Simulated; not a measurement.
# ZnPt: tetragonal deformation path

Computed with DFT r2SCAN, scalar-relativistic, plane waves, PAW. Settings: plane waves to 500 eV, k-mesh 18×18×16 (Γ-centred), Gaussian smearing 0.15 eV. Spin–orbit coupling is left out, which can shift energies with elements as heavy as these. No spin polarisation. Energies are free energies at this smearing, counted from the undisturbed cell; pressure is positive in compression.

Zero of the scan (as given, not relaxed at this level; it stands at -3.2 GPa, and it needn't be the usual structure):

```
Zn Pt
1.0
     2.86400    0.00000    0.00000
     0.00000    2.86400    0.00000
     0.00000    0.00000    3.51000
Zn Pt
1 1
Direct
  0.50000 0.50000 0.50000
  0.00000 0.00000 0.00000
```

At fixed volume and fractional coordinates, lengths along (0.000, 0.000, 1.000) are scaled against those across it; ρ is that ratio over its starting value. The cell is metallic on the mesh throughout. At ρ = 0.816 the cell becomes cubic (Pm-3m), and there the slope of the energy vanishes by symmetry.

| ρ | ΔE (meV/atom) | pressure (GPa) |
| --- | --- | --- |
| 0.800 | 49.6 | -3.5 |
| 0.850 | 44.0 | -3.6 |
| 0.920 | 12.8 | -3.6 |
| 0.960 | 2.4 | -3.5 |
| 1.000 | 0.0 | -3.2 |
| 1.050 | 7.1 | -2.7 |
| 1.100 | ? | ? |
| 1.200 | 109.0 | 0.2 |
| 1.300 | ? | ? |

**Question.** Give the withheld values.

**Answer.** ΔE (meV/atom) at ρ = 1.100: 27.2; pressure (GPa) at ρ = 1.100: -2.0; ΔE (meV/atom) at ρ = 1.300: 244.7; pressure (GPa) at ρ = 1.300: 3.7.

Run times: 9 of the runs behind this (r2SCAN single point; inputs of 2 atoms) needed 35 to 50 s of wall time each (median 40 s), on one thread of Arm Neoverse V1. Launch command: `dft run input.yaml --threads 1 --pin off --max-ram 2560MiB --backend cpu --events-out ev --progress --plain --runs-dir out`. The hosts were shared, so the times are rough. The program was a development build.
